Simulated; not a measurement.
# SnSeS (P3m1): how far a G0W0 gap depends on its settings

Aim: test how the G0W0 gap of SnSeS, database structure moves with the number of bands, the screening cutoff and the other choices.

Program: the unnamed code. G0W0, plane waves. No spin polarisation and no zero-point or thermal motion.

2 further runs of the same task are left out: 2 that didn't finish. Runs told in other sessions of the task aren't counted.

### 1 The system as given

The cell was relaxed beforehand with r2SCAN+rVV10.

It is trigonal, P3m1 (No. 156); a = 3.744 Å, c = 6.097 Å in the conventional setting, 24.67 Å³ an atom. Around Sn lie 3 S at 2.60 Å and 3 Se at 2.68 Å; around Se lie 3 Sn at 2.68 Å; around S lie 3 Sn at 2.60 Å.

The structure in full:

```xyz
3
Lattice="3.7436 0.0000 0.0000 -1.8718 3.2420 0.0000 0.0000 0.0000 6.0968" Properties=species:S:1:pos:R:3 pbc="T T T"
Sn    0.0000    2.1613    0.0478
Se    0.0000    0.0000    4.5526
S     1.8718    1.0807    1.4965
```

### 2 From HSE06, 30 empty bands, 40 eV

Contents of input.yaml:

```yaml
crystal:
  lattice:
    - [3.7435629705, 0.0, 0.0]
    - [-1.8717814852, 3.2420206331, 0.0]
    - [0.0, 0.0, 6.0968352019]
  atoms:
    - { symbol: Sn, position: [0.3333333333, 0.6666666667, 0.0078326934] }
    - { symbol: Se, position: [0.0, 0.0, 0.7467171931] }
    - { symbol: S, position: [0.6666666667, 0.3333333333, 0.2454511135] }
kpoints:
  mp_grid: { grid: [6, 6, 2] }
hamiltonian:
  xc: hse06
scf:
  occupations: { method: fixed }
gw:
  n_empty_bands: 30
  ecut_chi: 40
  qp_bands: [v1, c1]
  qp_kpoints: band_edges
  screening: { model: contour_deformation }
```

The run is started by

```bash
> dft run input.yaml --threads 4 --pin off --max-ram 4608MiB --backend cpu --events-out ev --progress --plain --runs-dir out
```

Output:

```text
Warning: RAYON_NUM_THREADS=4 ignored (pool sized by the plan → 4); use --threads N
Engine: dft, aarch64-unknown-linux-gnu
Pseudopotentials: kind: paw
Pseudopotential: Sn, paw, valence charge 14, recommended cutoff 420 eV (normal), Sn.paw
Pseudopotential: Se, paw, valence charge 16, recommended cutoff 420 eV (normal), Se.paw
Pseudopotential: S, paw, valence charge 6, recommended cutoff 420 eV (normal), S.paw
Functional definition: HSE06
  parameter a = 0.25
  parameter omega = 0.11/bohr
  exchange = pbe_x - a*pbe_x_sr(omega) + a*exact_x_sr(omega)
  correlation = pbe_c
davidson cushion auto → on  (no smearing: the cushion is to keep the highest requested band from converging to the state above it; pin scf.eigensolver.cushion to override)
Crystal: 3 atoms, lattice volume = 73.996 Å³
Basis set: ecut = 420 eV, 1449 PW (Γ)
Bands: 22, of which v1, the nominal top of the filled ones, is band 18 counted from 1 (17 counted from 0)
Symmetry: 6 space group operations
Space group: P3m1 (ITA 156), of the structure as read, at distance tolerance 4.2e-5 Å
k-points: 14 of 72 (time reversal used)
Non-local potential: Sn, projectors of the file, l = 0: 2, l = 1: 2, l = 2: 2, l = 3: 2
Non-local potential: Se, projectors of the file, l = 0: 2, l = 1: 2, l = 2: 3, l = 3: 1
Non-local potential: S, projectors of the file, l = 0: 2, l = 1: 2, l = 2: 2
PAW form: soft (Blöchl's): semilocal exchange-correlation on the pseudo side does not see the compensation charge
PAW frozen core: Sn, regenerated for the run's functional, and the local potential with it (the file was generated under x = pbe(κ = 0.804, μ = 0.2195149727645171), c = pbe(β = 0.06672455060314922))
PAW frozen core: Se, regenerated for the run's functional, and the local potential with it (the file was generated under x = pbe(κ = 0.804, μ = 0.2195149727645171), c = pbe(β = 0.06672455060314922))
PAW frozen core: S, regenerated for the run's functional, and the local potential with it (the file was generated under x = pbe(κ = 0.804, μ = 0.2195149727645171), c = pbe(β = 0.06672455060314922))
PAW one-centre angular grid: Sn, 590 points (default); XC on 64 Gauss nodes
PAW one-centre angular grid: Se, 590 points (default); XC on 64 Gauss nodes
PAW one-centre angular grid: S, 110 points (default); XC on 64 Gauss nodes
Initial density: superposition of atomic densities (neutral atoms: chi_scale 0, normalization atom), corrected by the library's trained network
Initial wavefunctions: pseudopotential atomic-orbital guess
Functional: x = pbe(κ = 0.804, μ = 0.2195149727645171), c = pbe(β = 0.06672455060314922), warm-up for x = pbe(κ = 0.804, μ = 0.2195149727645171) + 0.25 (exact − pbe) at short range (hse, ω = 0.20786987370883472 Å⁻¹), c = pbe(β = 0.06672455060314922); HSE06 as pw.x's `hse` composes it (authors' and Libxc's form: `xc: wpbeh`)
SCF iter   1: F=—  HF=-12396.346920 eV  |F-HF|=—  |Δ(HF+E_count)|=         —  Δρ=1.63e-3  dr2=3.14e-3  ethr=1.77e-3  ⟨swp⟩=7.2  Hψ=1328  notcnv=0
preconditioner: auto → none  [insulator: Δε(μ)=1.048 eV  Ē_g=15.806 eV  n_scr=22 (ndim 8)  ℏωp=22.0 eV  f_vac=0.053]
SCF iter   2: F=—  HF=-12396.347655 eV  |F-HF|=—  |Δ(HF+E_count)|=   7.35e-4  Δρ=1.12e-3  dr2=2.01e-3  ethr=8.71e-6  ⟨swp⟩=5.4  Hψ=1042  notcnv=0  defer=2
iter 3 solved again at ethr=2.91e-7 eV; its pass at ethr=5.58e-6 eV (dr2=1.05e-4 eV) is discarded
SCF iter   3: F=—  HF=-12396.347287 eV  |F-HF|=—  |Δ(HF+E_count)|=   3.69e-4  Δρ=5.41e-4  dr2=1.08e-4  ethr=2.91e-7  ⟨swp⟩=3.9  Hψ=1536  notcnv=0
SCF iter   4: F=-12396.347409 eV  HF=-12396.347401 eV  |F-HF|=8.85e-6  |Δ(HF+E_count)|=   1.14e-4  Δρ=1.19e-4  dr2=4.46e-6  ethr=2.91e-7  ⟨swp⟩=3.0  Hψ=805  notcnv=0
SCF 1 stopped early in 4 iterations: F = -12396.347409 eV  dr2 = 4.46e-6
Initial density: handed on by an earlier stage of this run
Initial wavefunctions: those handed on with the density
Functional: x = pbe(κ = 0.804, μ = 0.2195149727645171) + 0.25 (exact − pbe) at short range (hse, ω = 0.20786987370883472 Å⁻¹), c = pbe(β = 0.06672455060314922); HSE06 as pw.x's `hse` composes it (authors' and Libxc's form: `xc: wpbeh`)
Exchange kernel: α = 0.2500, screened, ω = 0.2079 Å⁻¹, Wigner–Seitz truncation, v(0) = 1024.6772 eV·Å³, q-mesh 6×6×2, nearest image of the exchange supercell L = 12.19 Å, pair-density grid 18×18×27, without the augmentation charges, whose exchange is taken in its separable form by FFT convolution over the k-point mesh (sized by the pseudopotential files, 24×24×45 at the most), smooth part of the exact exchange by density-matrix convolution
Frozen-core exchange: fock
SCF iter   1: F=—  HF=-12402.534032 eV  |F-HF|=—  |Δ(HF+E_count)|=         —  Δρ=5.92e-3  dr2=2.20e-2  ethr=1.24e-7  ⟨swp⟩=9.9  Hψ=1981  notcnv=0
preconditioner: auto → none  [insulator: Δε(μ)=1.707 eV  Ē_g=11.064 eV  n_scr=22 (ndim 8)  ℏωp=17.3 eV  f_vac=0.054]
SCF iter   2: F=—  HF=-12402.525816 eV  |F-HF|=—  |Δ(HF+E_count)|=   8.22e-3  Δρ=2.95e-3  dr2=8.22e-3  ethr=1.24e-7  ⟨swp⟩=6.6  Hψ=1483  notcnv=0  defer=18
SCF iter   3: F=—  HF=-12402.524521 eV  |F-HF|=—  |Δ(HF+E_count)|=   1.30e-3  Δρ=1.29e-3  dr2=2.95e-3  ethr=1.24e-7  ⟨swp⟩=6.2  Hψ=1394  notcnv=0  defer=2
SCF iter   4: F=—  HF=-12402.534592 eV  |F-HF|=—  |Δ(HF+E_count)|=   1.01e-2  Δρ=1.05e-3  dr2=5.61e-4  ethr=1.24e-7  ⟨swp⟩=5.1  Hψ=1376  notcnv=0  defer=1
SCF iter   5: F=—  HF=-12402.534459 eV  |F-HF|=—  |Δ(HF+E_count)|=   1.33e-4  Δρ=1.80e-4  dr2=4.14e-5  ethr=1.24e-7  ⟨swp⟩=4.0  Hψ=1055  notcnv=0
SCF iter   6: F=—  HF=-12402.534668 eV  |F-HF|=—  |Δ(HF+E_count)|=   2.09e-4  Δρ=1.64e-4  dr2=3.49e-5  ethr=4.68e-8  ⟨swp⟩=4.6  Hψ=1142  notcnv=0  defer=1
SCF iter   7: F=-12402.534657 eV  HF=-12402.534659 eV  |F-HF|=2.03e-6  |Δ(HF+E_count)|=   8.95e-6  Δρ=3.87e-5  dr2=3.10e-6  ethr=4.68e-8  ⟨swp⟩=3.9  Hψ=841  notcnv=0
SCF 2 stopped early in 7 iterations: F = -12402.534657 eV  dr2 = 3.10e-6
hybrid outer 1: dexx = +1.215e-2 eV, tail = 1.04e-4 eV
Exchange kernel: α = 0.2500, screened, ω = 0.2079 Å⁻¹, Wigner–Seitz truncation, v(0) = 1024.6772 eV·Å³, q-mesh 6×6×2, nearest image of the exchange supercell L = 12.19 Å, pair-density grid 18×18×27, without the augmentation charges, whose exchange is taken in its separable form by FFT convolution over the k-point mesh (sized by the pseudopotential files, 24×24×45 at the most), smooth part of the exact exchange by density-matrix convolution
Frozen-core exchange: fock
SCF iter   1: F=—  HF=-12402.534653 eV  |F-HF|=—  |Δ(HF+E_count)|=         —  Δρ=3.99e-5  dr2=9.35e-7  ethr=1.44e-6  ⟨swp⟩=2.9  Hψ=705  notcnv=0
preconditioner: auto → none  [insulator: Δε(μ)=1.717 eV  Ē_g=11.066 eV  n_scr=22 (ndim 8)  ℏωp=17.3 eV  f_vac=0.057]
SCF iter   2: F=—  HF=-12402.534655 eV  |F-HF|=—  |Δ(HF+E_count)|=   2.00e-6  Δρ=3.14e-5  dr2=5.85e-7  ethr=2.31e-9  ⟨swp⟩=5.0  Hψ=1323  notcnv=0
iter 3 solved again at ethr=1.20e-10 eV; its pass at ethr=1.51e-9 eV (dr2=4.32e-8 eV) is discarded
SCF iter   3: F=-12402.534655 eV  HF=-12402.534655 eV  |F-HF|=8.20e-9  |Δ(HF+E_count)|=   1.64e-7  Δρ=1.22e-5  dr2=4.87e-8  ethr=1.20e-10  ⟨swp⟩=2.5  Hψ=1433  notcnv=0
SCF 3 converged in 3 iterations: F = -12402.534655 eV  dr2 = 4.87e-8
hybrid outer 2: dexx = +8.179e-7 eV, tail = 1.40e-7 eV, Δε = 2.48e-3 eV (about 1.93e-4 eV left of the loop's levels)
NSCF: frozen V_eff on 14 k-points
Exchange-term sweep: 0 of 14 (spin, k) points
Exchange-term sweep: 1 of 14 (spin, k) points
Exchange-term sweep: 2 of 14 (spin, k) points
Exchange-term sweep: 3 of 14 (spin, k) points
Exchange-term sweep: 4 of 14 (spin, k) points
Exchange-term sweep: 5 of 14 (spin, k) points
Exchange-term sweep: 6 of 14 (spin, k) points
Exchange-term sweep: 7 of 14 (spin, k) points
Exchange-term sweep: 8 of 14 (spin, k) points
Exchange-term sweep: 9 of 14 (spin, k) points
Exchange-term sweep: 10 of 14 (spin, k) points
Exchange-term sweep: 11 of 14 (spin, k) points
Exchange-term sweep: 12 of 14 (spin, k) points
Exchange-term sweep: 13 of 14 (spin, k) points
Exchange-term sweep: 14 of 14 (spin, k) points
G₀W₀ screening: q 1/14
G₀W₀ screening: q 2/14 (q-point 11)
G₀W₀ screening: q 3/14 (q-point 12)
G₀W₀ screening: q 4/14 (q-point 3)
G₀W₀ screening: q 5/14 (q-point 4)
G₀W₀ screening: q 6/14 (q-point 5)
G₀W₀ screening: q 7/14 (q-point 6)
G₀W₀ screening: q 8/14 (q-point 9)
G₀W₀ screening: q 9/14 (q-point 10)
G₀W₀ screening: q 10/14 (q-point 7)
G₀W₀ screening: q 11/14 (q-point 8)
G₀W₀ screening: q 12/14 (q-point 13)
G₀W₀ screening: q 13/14 (q-point 14)
G₀W₀ screening: q 14/14 (q-point 2)
G₀W₀ self-energy: k 1/12
G₀W₀ self-energy: k 2/12
G₀W₀ self-energy: k 3/12
G₀W₀ self-energy: k 4/12
G₀W₀ self-energy: k 5/12
G₀W₀ self-energy: k 6/12
G₀W₀ self-energy: k 7/12
G₀W₀ self-energy: k 8/12
G₀W₀ self-energy: k 9/12
G₀W₀ self-energy: k 10/12
G₀W₀ self-energy: k 11/12
G₀W₀ self-energy: k 12/12
hybrid SCF converged: 2 outer / 10 inner (+4 warm-up), last move |dexx| = 8.18e-7 eV, tail = 1.40e-7 eV
Stability not checked: this state was not tested for a lower state beside it, because the functional holds exact exchange (a hybrid, or Hartree-Fock), whose exchange loop this test does not read (fock_operator; see scf.lower_state_search)
Free energy (F): -12402.534655 eV
Frozen-core exchange: fock
Harris-Foulkes:  -12402.534655 eV  (|F-HF|=8.20e-9)
Internal energy: -12402.534655 eV  (E = F + TS)
E sigma→0 (E₀):  -12402.534655 eV
Fermi energy:    6.622362 eV
--- Per-component energies (eV) ---
  E_band       = -585.497098
  E_kinetic    = 410.749454
  E_local      = -4145.901259  (includes V_loc(G=0)·N_el)
  E_nonlocal   = -599.266348
  E_hartree    = 2131.612043
  E_xc         = -460.526244
  E_vxc        = -224.078264  (∫ρ·V_xc dr)
  E_exx        = -116.041998  (= α·E_x^exact, valence–valence)
  E_paw        = -6664.445767  (= ΣΔE_a)
  E_vpaw       = -58.138083  (= ΣTr[D̂ρ^β])
  E_aug_tail   = -0.000602  (compensation charges beyond the density's cutoff)
  E_ewald      = -2957.808478
  E_core_change = -0.905455  (= ΣΔE_core)
  E_smearing   = -0.000000  (= −TS)
  E_closure    = -0.000000  (closes the sum)
  Σ components = -12402.534655   (vs F -12402.534655, Δ=-3.64e-12)
--- Band table (eV; the first three rows and the last of 14) ---
  k-point 0: bands = ["-43.6824", "-43.6824", "-43.6626", "-43.6626", "-43.6529", "-16.5951", "-16.5951", "-16.5331", "-16.5164", "-16.5164", "-8.5664", "-6.5887", "0.2177", "5.5425", "5.5425", "6.3802", "6.5411", "6.5411", "8.7604", "10.7827"]
  k-point 1: bands = ["-43.6824", "-43.6824", "-43.6626", "-43.6626", "-43.6529", "-16.5951", "-16.5951", "-16.5329", "-16.5164", "-16.5164", "-8.3854", "-6.9509", "1.2875", "4.3664", "5.5123", "5.5123", "6.6224", "6.6224", "10.0006", "10.8382"]
  k-point 2: bands = ["-43.6824", "-43.6823", "-43.6626", "-43.6626", "-43.6528", "-16.6120", "-16.5862", "-16.5268", "-16.5192", "-16.5124", "-8.2541", "-6.3876", "0.2831", "3.7607", "4.9202", "5.0946", "6.3872", "6.5782", "9.8591", "11.5309"]
  k-point 13: bands = ["-43.6820", "-43.6820", "-43.6627", "-43.6627", "-43.6526", "-16.6233", "-16.6202", "-16.5118", "-16.5109", "-16.4931", "-6.2039", "-6.0544", "-1.1520", "2.0193", "2.2107", "2.6582", "5.9828", "6.1971", "10.0667", "12.4296"]
  guard bands above this table: 2 of the run's 22 bands. The solve was not asked for them (output.publish_guard_bands: true or output.eigenvalues: true publishes all)
--- G₀W₀: contour deformation, 6 samples at zero and on the imaginary axis and 1 off it, 72 q-points, 30 empty bands' worth ---
  eigenvalues of the whole cell's RPA ε∞ on this k-mesh (on a slab, of 1 + 4πα/V) = 4.8336, 7.6344, 7.6344; static W/v taken at q = 0 is 0.164254
  bands read: the sum over 48 bands ends inside a degenerate multiplet in 2 slots, whose members it reads at an even weight; the widest, k=0: bands 48 to 49 (counted from 1) at 1/2 each
  gw.qp_kpoints: band_edges: 12 of 14 stored k-points solved, in 1 pass; an edge of the gap read off the rows below is read off those points alone
    valence top: of the k-points left out ik 9 came nearest to being solved in a further pass, in band 18 (counted from 1, as in the quasiparticle table): it holds the edge there only if its correction is more favourable than any solved in that band by at least 0.786 eV; those differ by 0.163 eV
    conduction bottom: of the k-points left out ik 10 came nearest to being solved in a further pass, in band 19 (counted from 1, as in the quasiparticle table): it holds the edge there only if its correction is more favourable than any solved in that band by at least 0.793 eV; those differ by 0.166 eV
    ik  band        ε_KS         Σx   Σc(E_QP)       V_xc       Z   E_QP_lin       E_QP  E_QP is
     0    18      6.5411   -17.6058     2.1753   -15.9765  0.7828     7.0831     7.0870  root
     0    19      8.7604   -11.1896    -2.6494   -14.7027  0.8132     9.6320     9.6241  root
     1    18      6.6224   -17.7169     2.1569   -16.1105  0.7834     7.1690     7.1729  root
     1    19     10.0006   -11.2807    -2.8885   -15.1276  0.8004    10.9733    10.9590  root
     2    18      6.5782   -17.7991     2.2001   -16.1470  0.7812     7.1223     7.1262  root
     2    19      9.8591   -11.6645    -2.7819   -15.4413  0.7941    10.8704    10.8539  root
     3    18      6.4417   -17.6350     2.2162   -15.9453  0.7796     6.9644     6.9682  root
     3    19      9.8301   -11.0665    -2.8103   -14.8525  0.7959    10.8213    10.8057  root
     4    18      6.4019   -17.8502     2.2691   -16.1052  0.7779     6.9223     6.9260  root
     4    19      9.0682   -10.5196    -2.6745   -14.1035  0.8013     9.9889     9.9776  root
     5    18      6.0946   -17.5633     2.3284   -15.7224  0.7734     6.5785     6.5822  root
     5    19      8.8104   -10.5618    -2.6072   -14.0681  0.8023     9.7193     9.7094  root
     6    18      6.2872   -17.8575     2.3048   -16.0657  0.7761     6.7964     6.8002  root
     6    19      8.6140   -10.7657    -2.4859   -14.1454  0.8031     9.5170     9.5078  root
     7    18      5.9344   -17.5485     2.3778   -15.6441  0.7704     6.4041     6.4078  root
     7    19      8.3397   -10.6502    -2.4854   -14.0149  0.8029     9.2272     9.2190  root
     8    18      6.3366   -17.8718     2.4754   -15.9040  0.7737     6.8405     6.8443  root
     8    19      9.7961   -11.2025    -2.8207   -15.0161  0.7901    10.8078    10.7891  root
    11    18      5.9925   -17.7346     2.5293   -15.6781  0.7703     6.4617     6.4653  root
    11    19      9.4143   -11.1126    -2.7318   -14.8075  0.7932    10.3922    10.3773  root
    12    18      5.0996   -16.8799     2.6374   -14.6299  0.7524     5.4830     5.4869  root
    12    19      8.9773   -10.1179    -2.6455   -13.6135  0.7995     9.8366     9.8274  root
    13    18      6.1971   -17.8240     2.4179   -15.9017  0.7743     6.6890     6.6926  root
    13    19     10.0667   -11.4685    -2.9849   -15.4694  0.7808    11.1086    11.0828  root
```

It took 58 s on 4 threads of Arm Neoverse N1, shared host; peak memory 1.5 GiB.

With 30 empty bands and 40 eV for the screening, the 6×6×2 mesh shows 1.72 eV for HSE06 and 2.05 eV for the quasiparticles (+0.33 eV). The renormalisation factors Z of the two edge bands lie between 0.75 and 0.81.

### 3 From LDA, 60 empty bands, 80 eV

input.yaml, as its differences from that of step 2:

```diff
@@ -12,3 +12,3 @@
 hamiltonian:
-  xc: hse06
+  xc: lda
 scf:
@@ -16,6 +16,6 @@
 gw:
-  n_empty_bands: 30
-  ecut_chi: 40
+  n_empty_bands: 60
+  ecut_chi: 80
   qp_bands: [v1, c1]
   qp_kpoints: band_edges
-  screening: { model: contour_deformation }
+  screening: { model: godby_needs }
```

The run is started by

```bash
> dft run input.yaml --threads 4 --pin off --max-ram 4608MiB --backend cpu --events-out ev --progress --plain --runs-dir out
```

Output, shortened:

```text
Warning: RAYON_NUM_THREADS=4 ignored (pool sized by the plan → 4); use --threads N
[...]
[... 4 set-up lines as earlier in the session ...]
Functional definition: SPW92
[...]
Crystal: 3 atoms, lattice volume = 73.996 Å³
Basis set: ecut = 420 eV, 1449 PW (Γ)
Bands: 22, of which v1, the nominal top of the filled ones, is band 18 counted from 1 (17 counted from 0)
[... 2 set-up lines as earlier in the session ...]
k-points: 14 of 72 (time reversal used)
[...]
     6    18      6.5907   -17.8613     2.1249   -15.8495  0.7735     6.7037     6.7038  root
     6    19      8.0767   -11.4152    -2.7497   -15.0260  0.7910     8.9412     8.9378  root
     7    18      6.2489   -17.5292     2.2267   -15.3714  0.7728     6.3178     6.3178  root
     7    19      7.7560   -11.2537    -2.7227   -14.8451  0.7910     8.6281     8.6247  root
     8    18      6.6681   -17.8104     2.2970   -15.5886  0.7713     6.7432     6.7433  root
     8    19      9.1043   -11.6519    -3.2193   -15.9157  0.7850    10.1551    10.1488  root
    11    18      6.3417   -17.6743     2.3813   -15.3318  0.7717     6.3805     6.3805  root
    11    19      8.7531   -11.5639    -3.1069   -15.6678  0.7861     9.7554     9.7500  root
    12    18      5.4608   -16.7551     2.5186   -14.1890  0.7720     5.4132     5.4132  root
    12    19      8.3210   -10.5034    -3.0056   -14.3923  0.7914     9.2083     9.2043  root
    13    18      6.5197   -17.7769     2.2297   -15.6333  0.7736     6.6057     6.6057  root
    13    19      9.3373   -11.8497    -3.4272   -16.3764  0.7801    10.4441    10.4367  root
```

Wall time 25 s (4 threads of Arm Neoverse N1, shared host); peak memory 0.43 GiB.

With 60 empty bands and 80 eV for the screening, the 6×6×2 mesh shows 0.88 eV for LDA and 1.57 eV for the quasiparticles (+0.69 eV). The renormalisation factors Z of the two edge bands lie between 0.77 and 0.80.

### 4 From PBE, 60 empty bands, 80 eV, plasmon_pole_fit_frequency 5

input.yaml, as its differences from that of step 3:

```diff
@@ -12,3 +12,3 @@
 hamiltonian:
-  xc: lda
+  xc: pbe
 scf:
@@ -21 +21,2 @@
   screening: { model: godby_needs }
+  plasmon_pole_fit_frequency: 5
```

The run is started by

```bash
> dft run input.yaml --threads 4 --pin off --max-ram 4608MiB --backend cpu --events-out ev --progress --plain --runs-dir out
```

Output, shortened:

```text
Warning: RAYON_NUM_THREADS=4 ignored (pool sized by the plan → 4); use --threads N
[...]
[... 4 set-up lines as earlier in the session ...]
Functional definition: PBE
[...]
Crystal: 3 atoms, lattice volume = 73.996 Å³
Basis set: ecut = 420 eV, 1449 PW (Γ)
Bands: 22, of which v1, the nominal top of the filled ones, is band 18 counted from 1 (17 counted from 0)
[... 2 set-up lines as earlier in the session ...]
k-points: 14 of 72 (time reversal used)
[...]
     6    18      6.8470   -17.8729     2.3316   -15.5917  0.7248     6.8974     6.8974  root
     6    19      8.4603   -11.2756    -2.6264   -14.6279  0.7492     9.1901     9.1862  root
     7    18      6.5174   -17.5539     2.4471   -15.1213  0.7217     6.5319     6.5319  root
     7    19      8.1631   -11.1159    -2.6025   -14.4507  0.7484     8.8992     8.8954  root
     8    18      6.9270   -17.8492     2.4991   -15.3658  0.7232     6.9428     6.9428  root
     8    19      9.4900   -11.5606    -3.1072   -15.5411  0.7403    10.3703    10.3633  root
    11    18      6.6096   -17.7243     2.5957   -15.1128  0.7214     6.5938     6.5938  root
    11    19      9.1438   -11.4827    -2.9871   -15.3069  0.7422     9.9875     9.9808  root
    12    18      5.7610   -16.8319     2.7798   -13.9646  0.7117     5.6733     5.6736  root
    12    19      8.7411   -10.5017    -2.8544   -14.0943  0.7481     9.4840     9.4793  root
    13    18      6.7793   -17.8076     2.4406   -15.3845  0.7240     6.7969     6.7969  root
    13    19      9.7126   -11.7679    -3.3190   -16.0104  0.7339    10.6455    10.6360  root
```

It took 24 s on 4 threads of Arm Neoverse N1, shared host; peak memory 0.43 GiB.

With 60 empty bands and 80 eV for the screening, the 6×6×2 mesh shows 1.02 eV for PBE and 1.67 eV for the quasiparticles (+0.65 eV). The renormalisation factors Z of the two edge bands lie between 0.71 and 0.76.

### 5 All runs side by side

| start | potentials | frequencies | empty bands | cutoff (eV) | mesh | Kohn-Sham gap (eV) | G0W0 gap (eV) |
| --- | --- | --- | --- | --- | --- | --- | --- |
| HSE06 | PAW | full | 30 | 40 | 6×6×2 | 1.72 | 2.05 |
| LDA | PAW | pole | 60 | 80 | 6×6×2 | 0.88 | 1.57 |
| PBE | PAW | pole at 5 eV | 60 | 80 | 6×6×2 | 1.02 | 1.67 |

Gaps are those on each run's own mesh.

**Reading.** Over the runs in the table the G0W0 gap on the mesh spans 1.57 to 2.05 eV, and the shift from the starting levels +0.33 to +0.69 eV; where more than one setting differs between two runs, no single one explains their difference. No extrapolation in bands, cutoff or mesh was made for G0W0. Spin-orbit coupling is left out.
